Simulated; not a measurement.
Runs of the program on CaF2 (Fluorite). It takes space group Fm-3m (No. 225, cubic). Conventional cell: a = 5.462 Å, b = 5.462 Å, c = 5.462 Å, α = 90.00°, β = 90.00°, γ = 90.00°. Ca (site symmetry m-3m) is surrounded by 8 F at 2.37 Å. Around F (site symmetry -43m) lie 4 Ca at 2.37 Å.

```tsv
level	gap on the mesh (eV)	pressure (GPa)	relaxed volume (Å³/atom)
PBEsol+D4	7.30	0.0	(a)
RPBE+D3(BJ)	8.03	0.0	(b)
RPBE+D4	7.36	0.0	14.23
PBEsol+D3(BJ)	7.37	0.0	13.00
```

Alike in all rows: task relaxation of cell and atoms; potentials or basis built-in PAW; no spin polarisation; cell relaxed; k mesh 8 × 8 × 8; cutoff (eV) 420; smearing fermi-dirac 0.05 eV.

Estimate the missing entries.

(a) 13.16; (b) 12.75.

Caveats: the plane-wave basis is chosen anew once the cell has moved, so the energies of steps on either side of that aren't comparable; the PAW data sets come from PBE, with cores solved anew for the run's functional, which leaves a small shift of forces and pressure.

A k mesh can miss the band edges.

Runs at the PBE level aren't shown here.

Wall times with 3 atoms in the input: PBEsol+D3(BJ) cell relaxation, 3.5 s; PBEsol+D4 cell relaxation, 3.8 s; RPBE+D4 cell relaxation, 3.8 s; RPBE+D3(BJ) cell relaxation, 4 s. They ran on 2 threads of Intel Xeon 6975P-C (Granite Rapids). Each time covers all that its run computed. The hosts were shared with other jobs. The program was a development build.
